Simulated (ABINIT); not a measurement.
# YN (Fm-3m) in ABINIT: convergence with nband

Aim: find how far nband must go before the results for YN settle, at PBE. This setting moves, with any that are tied to it; all else stays.

Everything below comes from runs of ABINIT 10.8.3 (patched build). Logs are shortened: lines on timing, memory, paths and dates and some standing lists are left out, and cuts for length are marked. The log counts tension as positive stress, the text compression.

## Step 1: The structure

It takes space group Fm-3m (No. 225, cubic). Conventional cell: a = 4.877 Å, b = 4.877 Å, c = 4.877 Å, α = 90.00°, β = 90.00°, γ = 90.00°. Y (site symmetry m-3m) has 6 N at 2.44 Å as nearest neighbours. Around N (site symmetry m-3m) lie 6 Y at 2.44 Å.

## Step 2: With nband 9

Contents of run.abi:

```
# Pseudopotentials
pp_dirpath "./"
pseudos "Y.GGA_PBE-JTH.xml, N.GGA_PBE-JTH.xml"

# Structure
acell 3*1.0 Angstrom
rprim
     0.0000000000     2.4385000000     2.4385000000
     2.4385000000     0.0000000000     2.4385000000
     2.4385000000     2.4385000000     0.0000000000
ntypat 2
znucl 39 7
natom 2
typat 1 2
xred
     0.0000000000     0.0000000000     0.0000000000
     0.5000000000     0.5000000000     0.5000000000

# Plane-wave basis
ecut 707.496042 eV
pawecutdg 48.0
pawxcdev 0

# k points
kptopt 1
ngkpt 9 9 9
nshiftk 1
shiftk 0.0 0.0 0.0

# Exchange and correlation
ixc 11

# Bands and occupations
nband 9
occopt 4
tsmear 0.05 eV

# SCF cycle
nstep 100
tolvrs 1.0e-9

# Output
iomode 3
prtwf 0
prtden 0
prteig 0
prtebands 0
enunit 2
```

Potentials or basis: JTH PAW PBE v2.0.

Launch:

```bash
$ abinit run.abi > log 2>&1
```

run.abo:

```text
.Version 10.8.3 of ABINIT
 Symmetries : space group Fm -3 m (#225); Bravais cF (face-center cubic)
================================================================================
 Values of the parameters that define the memory need of the present run
     intxc =       0    ionmov =       0      iscf =      17    lmnmax =      18
     lnmax =       6     mgfft =      30  mpssoang =       3    mqgrid =    3001
     natom =       2  nloc_mem =       2    nspden =       1   nspinor =       1
    nsppol =       1      nsym =      48    n1xccc =       1    ntypat =       2
    occopt =       4   xclevel =       2
       mpw =        1261          nfft =       27000          nkpt =          35
 PAW method is used; the additional fine FFT grid is defined by:
   mgfftf=        45    nfftf =     91125
================================================================================
================================================================================

--------------------------------------------------------------------------------
------------- Echo of variables that govern the present computation ------------
--------------------------------------------------------------------------------
 -outvars: echo values of preprocessed input variables --------
            acell      1.8897261259E+00  1.8897261259E+00  1.8897261259E+00 Bohr
              amu      8.89058500E+01  1.40067400E+01
             ecut      2.60000000E+01 Hartree
           enunit           2
              ixc          11
         kptrlatt        9    0    0      0    9    0      0    0    9
          kptrlen      5.86515015E+01
            natom           2
            nband           9
            ngfft          30      30      30
          ngfftdg          45      45      45
             nkpt          35
            nstep         100
             nsym          48
           ntypat           2
           occopt           4
        pawecutdg      4.80000000E+01 Hartree
         pawxcdev           0
           prtden           0
        prtebands           0
           prteig           0
            prtwf           0
            rprim      0.0000000000E+00  2.4385000000E+00  2.4385000000E+00
                       2.4385000000E+00  0.0000000000E+00  2.4385000000E+00
                       2.4385000000E+00  2.4385000000E+00  0.0000000000E+00
          spgroup         225
           tolvrs      1.00000000E-09
           tsmear      1.83746611E-03 Hartree
            typat      1  2
           useylm           1
           xangst      0.0000000000E+00  0.0000000000E+00  0.0000000000E+00
                       2.4385000000E+00  2.4385000000E+00  2.4385000000E+00
            xcart      0.0000000000E+00  0.0000000000E+00  0.0000000000E+00
                       4.6080971580E+00  4.6080971580E+00  4.6080971580E+00
             xred      0.0000000000E+00  0.0000000000E+00  0.0000000000E+00
                       5.0000000000E-01  5.0000000000E-01  5.0000000000E-01
            znucl       39.00000    7.00000

================================================================================

 chkinp: Checking input parameters for consistency.

[... 127 lines left out ...]
    1      0.00000000000000     0.00000000000000     0.00000000000000
    2      2.43850000000000     2.43850000000000     2.43850000000000

 cartesian forces (hartree/bohr) at end:
    1     -0.00000000000000    -0.00000000000000    -0.00000000000000
    2     -0.00000000000000    -0.00000000000000    -0.00000000000000
 frms,max,avg= 0.0000000E+00 0.0000000E+00   0.000E+00  0.000E+00  0.000E+00 h/b

 cartesian forces (eV/Angstrom) at end:
    1     -0.00000000000000    -0.00000000000000    -0.00000000000000
    2     -0.00000000000000    -0.00000000000000    -0.00000000000000
 frms,max,avg= 0.0000000E+00 0.0000000E+00   0.000E+00  0.000E+00  0.000E+00 e/A
 length scales=  1.889726125908  1.889726125908  1.889726125908 bohr
              =  1.000000000000  1.000000000000  1.000000000000 angstroms
 Fermi (or HOMO) energy (hartree) =   0.35327   Average Vxc (hartree)=  -0.42033
 Eigenvalues (hartree) for nkpt=  35  k points:
 kpt#   1, nband=  9, wtk=  0.00137, kpt=  0.0000  0.0000  0.0000 (reduced coord)
  -1.14665   -0.39869   -0.39869   -0.39869   -0.12256    0.35181    0.35181    0.35181
   0.46776
      occupation numbers for kpt#   1
   2.00000    2.00000    2.00000    2.00000    2.00000    2.00000    2.00000    2.00000
   0.00000
 prteigrs : prtvol=0 or 1, do not print more k-points.

 Fermi (or HOMO) energy (eV) =   9.61299   Average Vxc (eV)= -11.43775
 Eigenvalues (   eV  ) for nkpt=  35  k points:
 kpt#   1, nband=  9, wtk=  0.00137, kpt=  0.0000  0.0000  0.0000 (reduced coord)
 -31.20194  -10.84891  -10.84891  -10.84891   -3.33495    9.57323    9.57323    9.57323
  12.72832
 prteigrs : prtvol=0 or 1, do not print more k-points.

--- !EnergyTerms
iteration_state     : {dtset: 1, }
comment             : Components of total free energy in Hartree
kinetic             :  1.67947118119150E+01
hartree             :  6.73205241707555E+00
xc                  : -1.07577765494347E+01
Ewald energy        : -4.28192187082658E+01
psp_core            :  1.48605303835892E+00
local_psp           : -3.15621478613207E+01
PAW spherical_terms :  1.12587760811474E+01
internal            : -4.88675497705244E+01
'-kT*entropy'       :  9.42326730726821E-07
total_energy        : -4.88675488281977E+01
total_energy_eV     : -1.32975374605842E+03
...

--- !EnergyTermsDC
iteration_state     : {dtset: 1, }
comment             : '"Double-counting" decomposition of free energy'
band_energy         : -3.24154935903082E+00
Ewald energy        : -4.28192187082658E+01
psp_core            :  1.48605303835892E+00
xc_dc               : -6.68170041363174E+00
PAW spherical_terms :  2.38886372234937E+00
internal            : -4.88675517202200E+01
'-kT*entropy'       :  9.42326730726821E-07
total_energy_dc     : -4.88675507778933E+01
total_energy_dc_eV  : -1.32975379911234E+03
...

--- !EnergyTermsWithPAWCore
iteration_state     : {dtset: 1, }
comment             : 'Components of total free energy, including PAW core contributions'
Total energy        : -3.44024729678460E+03
Total energy DC     : -3.44024729873429E+03
Total energy (eV)   : -9.36138979744977E+04
Total energy DC (eV): -9.36138980275517E+04
...

 Cartesian components of stress tensor (hartree/bohr^3)
  sigma(1 1)= -9.73322968E-05  sigma(3 2)=  0.00000000E+00
  sigma(2 2)= -9.73322968E-05  sigma(3 1)=  0.00000000E+00
  sigma(3 3)= -9.73322968E-05  sigma(2 1)=  0.00000000E+00

-Cartesian components of stress tensor (GPa)         [Pressure=  2.8636E+00 GPa]
- sigma(1 1)= -2.86361504E+00  sigma(3 2)=  0.00000000E+00
- sigma(2 2)= -2.86361504E+00  sigma(3 1)=  0.00000000E+00
- sigma(3 3)= -2.86361504E+00  sigma(2 1)=  0.00000000E+00

== END DATASET(S) ==============================================================
================================================================================

 -outvars: echo values of variables after computation  --------
            acell      1.8897261259E+00  1.8897261259E+00  1.8897261259E+00 Bohr
           etotal     -4.8867550778E+01
            fcart     -0.0000000000E+00 -0.0000000000E+00 -0.0000000000E+00
                      -0.0000000000E+00 -0.0000000000E+00 -0.0000000000E+00
            rprim      0.0000000000E+00  2.4385000000E+00  2.4385000000E+00
                       2.4385000000E+00  0.0000000000E+00  2.4385000000E+00
                       2.4385000000E+00  2.4385000000E+00  0.0000000000E+00
           strten     -9.7332296767E-05 -9.7332296767E-05 -9.7332296767E-05
                       0.0000000000E+00  0.0000000000E+00  0.0000000000E+00
           xangst      0.0000000000E+00  0.0000000000E+00  0.0000000000E+00
                       2.4385000000E+00  2.4385000000E+00  2.4385000000E+00
             xred      0.0000000000E+00  0.0000000000E+00  0.0000000000E+00
                       5.0000000000E-01  5.0000000000E-01  5.0000000000E-01
 Calculation completed.
```

It took 13 s on 1 thread of Arm Neoverse V2, shared host; peak memory 0.11 GiB.

What came out:

| Item | Value |
| --- | --- |
| Free energy | -1329.7538 eV |
| Pressure | 2.9 GPa |
| Band gap on the k mesh | 0.24 eV, indirect (least direct gap 0.64 eV) |
| Valence electrons inside the program's atomic spheres | Y 8.12; N 2.51 |

## Step 3: With nband 10

run.abi, as its differences from that of step 2:

```diff
@@ -33,3 +33,3 @@
 # Bands and occupations
-nband 9
+nband 10
 occopt 4
```

Potentials or basis: JTH PAW PBE v2.0.

Launch:

```bash
$ abinit run.abi > log 2>&1
```

Wall time 16 s (1 thread of Arm Neoverse V2, shared host); peak memory 0.11 GiB.

It converged, with:

```yaml
Free_energy: -1329.7538 eV
Pressure: 2.9 GPa
Band_gap_on_the_k_mesh: 0.24 eV, indirect (least direct gap 0.64 eV)
Valence_electrons_inside_the_program's_atomic_spheres: Y 8.12; N 2.51
```

## Step 4: With nband 11

run.abi, as its differences from that of step 3:

```diff
@@ -33,3 +33,3 @@
 # Bands and occupations
-nband 10
+nband 11
 occopt 4
```

Launch:

```bash
$ abinit run.abi > log 2>&1
```

Run time: 18 s. Hardware: 1 thread of Arm Neoverse V2, shared host; peak memory 0.11 GiB.

The run converged. Its results:

```yaml
Free_energy: -1329.7538 eV
Pressure: 2.9 GPa
Band_gap_on_the_k_mesh: 0.24 eV, indirect (least direct gap 0.64 eV)
Valence_electrons_inside_the_program's_atomic_spheres: Y 8.12; N 2.51
```

## Step 5: With nband 12

run.abi, as its differences from that of step 4:

```diff
@@ -33,3 +33,3 @@
 # Bands and occupations
-nband 11
+nband 12
 occopt 4
```

Launch:

```bash
$ abinit run.abi > log 2>&1
```

It took 18 s on 1 thread of Arm Neoverse V2, shared host; peak memory 0.12 GiB.

The run converged. Its results:

- Free energy: -1329.7538 eV
- Pressure: 2.9 GPa
- Band gap on the k mesh: 0.24 eV, indirect (least direct gap 0.64 eV)
- Valence electrons inside the program's atomic spheres: Y 8.12; N 2.51

## Step 6: With nband 13

run.abi, as its differences from that of step 5:

```diff
@@ -33,3 +33,3 @@
 # Bands and occupations
-nband 12
+nband 13
 occopt 4
```

Potentials or basis: JTH PAW PBE v2.0.

Launch:

```bash
$ abinit run.abi > log 2>&1
```

It took 20 s on 1 thread of Arm Neoverse V2, shared host; peak memory 0.12 GiB.

It converged, with:

```yaml
Free_energy: -1329.7538 eV
Pressure: 2.9 GPa
Band_gap_on_the_k_mesh: 0.24 eV, indirect (least direct gap 0.64 eV)
Valence_electrons_inside_the_program's_atomic_spheres: Y 8.12; N 2.51
```

## Step 7: With nband 16

run.abi, as its differences from that of step 6:

```diff
@@ -33,3 +33,3 @@
 # Bands and occupations
-nband 13
+nband 16
 occopt 4
```

Launch:

```bash
$ abinit run.abi > log 2>&1
```

Run time: 23 s. Hardware: 1 thread of Arm Neoverse V2, shared host; peak memory 0.12 GiB.

It converged, with:

| Item | Value |
| --- | --- |
| Free energy | -1329.7538 eV |
| Pressure | 2.9 GPa |
| Band gap on the k mesh | 0.24 eV, indirect (least direct gap 0.64 eV) |
| Valence electrons inside the program's atomic spheres | Y 8.12; N 2.51 |

## Step 8: With nband 22

run.abi, as its differences from that of step 7:

```diff
@@ -33,3 +33,3 @@
 # Bands and occupations
-nband 16
+nband 22
 occopt 4
```

Launch:

```bash
$ abinit run.abi > log 2>&1
```

It took 30 s on 1 thread of Arm Neoverse V2, shared host; peak memory 0.12 GiB.

Results (log left out):

```
Free energy                                           : -1329.7538 eV
Pressure                                              : 2.9 GPa
Band gap on the k mesh                                : 0.24 eV, indirect (least direct gap 0.64 eV)
Valence electrons inside the program's atomic spheres : Y 8.12; N 2.51
```

## Step 9: Result

| nband | energy less the tightest run (meV/atom) | SCF cycles | CPU time (s) | peak memory (GiB) |
| --- | --- | --- | --- | --- |
| 9 | 0.00 | 11 | 13 | 0.11 |
| 10 | 0.00 | 13 | 16 | 0.11 |
| 11 | 0.00 | 13 | 18 | 0.11 |
| 12 | 0.00 | 12 | 18 | 0.12 |
| 13 | 0.00 | 13 | 20 | 0.12 |
| 16 | 0.00 | 12 | 23 | 0.12 |
| 22 | 0.00 | 12 | 30 | 0.12 |

Against the tightest run, the energy stays within 1 meV/atom from 9 on. The tightest run that finished is the yardstick and may itself not be fully converged.

Caveats: an odd mesh through Γ misses points on the zone boundary, where band edges often lie.
